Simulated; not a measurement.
Crystal: CrN.

```xyz
2
Lattice="2.6718 0.0000 0.0000 -1.3359 2.3138 0.0000 0.0000 0.0000 2.5789" Properties=species:S:1:pos:R:3 pbc="T T T"
Cr    1.3359    0.7713    1.2895
N     0.0000    1.5426    0.0000
```

The cell comes from a database or a generator and needn't be the stable form of this composition.

Program: an electronic-structure code. Alike in all runs: task single point; level PBEsol; potentials or basis built-in PAW; spin collinear, ferromagnetic start; cell as given; k mesh 10 × 10 × 9; cutoff (eV) 420; smearing fermi-dirac 0.05 eV.

Question: Order these runs on this cell by their pressure, lowest first.
A. fixed moment (μB) 0.8
B. fixed moment (μB) 6.0
C. fixed moment (μB) 4.5
D. fixed moment (μB) 2.2
E. fixed moment (μB) 1.5

Answer: A (-3.5 GPa), E (9.8 GPa), D (27.4 GPa), C (108.5 GPa), B (172.8 GPa).

Caveats: the total moment is fixed, so each spin has its own Fermi level; a cell with one magnetic atom can't hold antiferromagnetic order, which such compounds often take; the PAW data sets come from PBE, with cores solved anew for the run's functional, which leaves a small shift of forces and pressure; the thresholds are loose for stress; the pressure on the cell as given is tens of GPa (some runs).

Timing: 5 timed runs behind this (PBEsol single point; inputs of 2 atoms) needed 1.6 to 2.2 s of wall time each (median 1.8 s), on 2 threads of Intel Xeon Platinum 8375C (Ice Lake). Launch command: `dft run input.yaml --threads 2 --pin off --max-ram 5632MiB --backend cpu --events-out ev --progress --plain --runs-dir out`. The hosts were shared with other jobs. The program was a development build.
